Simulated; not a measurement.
## Fe$_{2}$As: which magnetic state is lowest?

These are results of DFT PBE, scalar-relativistic, plane waves, PAW, not measurements.

```
Fe As
1.0
     3.62700    0.00000    0.00000
     0.00000    3.62700    0.00000
     0.00000    0.00000    5.97300
Fe As
4 2
Direct
  0.00000 0.00000 0.00000
  0.50000 0.50000 0.00000
  0.00000 0.50000 0.33000
  0.50000 0.00000 0.67000
  0.00000 0.50000 0.73500
  0.50000 0.00000 0.26500
```

| Property | Result |
| --- | --- |
| plane-wave cutoff | 420 eV |
| Γ-centred k-mesh | 10×10×6 |
| occupation rule | Gaussian smearing, 0.1 eV |
| list of starting moments (μB, in atom order) | 4 4 4 4 0 0 |
| check for lower electronic states after the SCF | off |

Each order was relaxed in cell and atoms. Site moments are spin moments in atom-centred spheres that scale with the neighbour distance. The states are those that the runs reached from these starts; a lower one can exist. No antiferromagnetic start is among these.

Q: Order the starts by the energy of the state that they reach, lowest first.
A. ferromagnetic
B. no spin

A: A (0.00 meV/atom), B (135 meV/atom).

```csv
start,ends,energy above lowest (meV/atom),site moments (μB),gap on mesh (eV),volume (Å³/atom)
no spin,non-magnetic,135,none over 0.05,metal,12.22
ferromagnetic,ferromagnetic,0.00,"Fe +0.88 (×2), Fe +2.48 (×2)",metal,12.98
```

Cost: 2 runs of about 12 core-minutes in all, on Arm Neoverse V1 (shared hosts).